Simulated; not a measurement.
Write a Python script for the program, Python API that makes a comparison of functionals at one structure of Sr3SbN, space group Pm-3m. Use (first run): PBEsol, PAW, cutoff 517 eV, 4×4×4 k-points, fixed occupations. The script varies functional: pbesol, blyp, lda.

```
CELL_PARAMETERS angstrom
5.19497 0.00000 0.00000
0.00000 5.19497 0.00000
0.00000 0.00000 5.19497
ATOMIC_POSITIONS crystal
Sr 0.00000 0.50000 0.50000
Sr 0.50000 0.50000 0.00000
Sr 0.50000 0.00000 0.50000
Sb 0.00000 0.00000 0.00000
N 0.50000 0.50000 0.50000
```

`xc_sr3sbn.py`
```python
# -*- coding: utf-8 -*-
"""Functional comparison for Sr3SbN (totals differ with the potentials too)."""

import csv

import dft as az

lattice = az.Lattice.of(
    (5.194965, 0.0, 0.0),
    (0.0, 5.194965, 0.0),
    (0.0, 0.0, 5.194965),
)
sites = [
    ("Sr", (0.0, 0.5, 0.5)),
    ("Sr", (0.5, 0.5, 0.0)),
    ("Sr", (0.5, 0.0, 0.5)),
    ("Sb", (0.0, 0.0, 0.0)),
    ("N", (0.5, 0.5, 0.5)),
]
xtal = az.Crystal(lattice=lattice)
for symbol, position in sites:
    xtal = xtal.atom(symbol, position)

calculation = (
    xtal.calculation()
    .pseudopotentials("paw")
    .basis(19 * az.Ha)
    .kpoints(4, 4, 4)
    .occupations(az.OccupationsMethod.FIXED)
    .stress()
)

rows = []
for value in ["pbesol", "blyp", "lda"]:
    data = calculation.functional(value).run(threads=1, backend="cpu").report
    rows.append((value, data["free_energy_ev"] / len(data["lattice"]["sites"]), data["n_iterations"], sum(data["stress_gpa"][i][i] for i in range(3)) / 3, data["n_kpoints"]))

with open("xc.csv", "w", newline="") as handle:
    writer = csv.writer(handle)
    writer.writerow(["functional", "F/atom (eV)", "iterations", "P (GPa)", "k-points"])
    writer.writerows([round(v, 5) if isinstance(v, float) else v for v in row] for row in rows)
print(open("xc.csv").read())
```

```console
$ python xc_sr3sbn.py
functional,F/atom (eV),iterations,P (GPa),k-points
pbesol,-3453.62809,7,-1.69152,10
blyp,-3512.30452,8,2.12977,10
lda,-3409.5598,7,-3.40809,10
```

From lowest to highest: LDA (-3.4 GPa), PBEsol (-1.7 GPa) and BLYP (2.1 GPa). At a fixed cell a lower pressure usually means a smaller equilibrium volume, so LDA prefers the smallest cell and BLYP the largest. Gaps by band count in the reports: PBEsol 0.25 eV, BLYP 0.41 eV and LDA 0.25 eV (Kohn-Sham values on this mesh, as a rule under measured gaps).

Pressure is positive in compression. The structure comes from a database of computed cells and needn't be a stable or known phase. Total energies of different functionals can't be compared; pressures, moments and gaps at this one structure can. It ran for 11 s on 1 thread of Arm Neoverse V1 (shared host), peak memory 0.46 GiB.

(A comment or docstring line of the script was reworded after the run, the code is as it ran; lines on the test bed's own set-up are left out of the output.)
